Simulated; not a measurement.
Set up this calculation, as the native input.

```yaml
Task: relaxation of cell and atoms
Functional: BLYP
Potentials_or_basis: all-electron LAPW, scalar-relativistic
Basis_error_allowed: 0.001 eV/atom
k_mesh: 8 × 8 × 6
Occupations: fermi-dirac, width 0.05 eV
Spin: no spin polarisation
```

Crystal: NaBi.

```
Bi Na
1.0
     3.40520    0.00000    0.00000
     0.00000    3.40520    0.00000
     0.00000    0.00000    4.86714
Bi Na
1 1
Direct
  0.00000 0.00000 0.00000
  0.50000 0.50000 0.50000
```

The cell is a database's computed one.

One way to write it, as run:

input.yaml

```yaml
crystal:
  lattice:
    - [3.40520362, 0.0, 0.0]
    - [0.0, 3.40520362, 0.0]
    - [0.0, 0.0, 4.86713862]
  atoms:
    - { symbol: Bi, position: [0.0, 0.0, 0.0] }
    - { symbol: Na, position: [0.5, 0.5, 0.5] }
kpoints:
  mp_grid: { grid: [8, 8, 6] }
scf:
  occupations: { method: fermi_dirac, width: 0.05 }
hamiltonian:
  xc: blyp
  pseudopotentials: { kind: all_electron, lapw: { basis_error: 0.001 } }
output:
  forces: true
  stress: true
relax:
  f_tol: 0.005
  max_steps: 60
  cell: {}
```

Potentials or basis: all-electron LAPW, scalar-relativistic.

The run is started by

```console
$ dft run input.yaml --threads 1 --pin off --max-ram 3072MiB --backend cpu --events-out ev --progress --plain --runs-dir out
```

It gave:

| Property | Result |
| --- | --- |
| Relaxed volume | 30.58 Å³/atom |
| Relaxed cell | a = 3.522 Å, b = 3.522 Å, c = 4.929 Å, α = 90.00°, β = 90.00°, γ = 90.00° |
| Space group after relaxing (to 0.05 Å) | P4/mmm (No. 123) |
| Energy gained by relaxing | 19.1 meV/atom |
| Ionic steps | 5 |
| Pressure after relaxing | 0.0 GPa |

It took 85 s on 1 thread of Intel(R) Xeon(R) Processor @ 2.50GHz (Skylake/Cascade Lake), with other jobs on the host, peak memory 0.4 GiB.
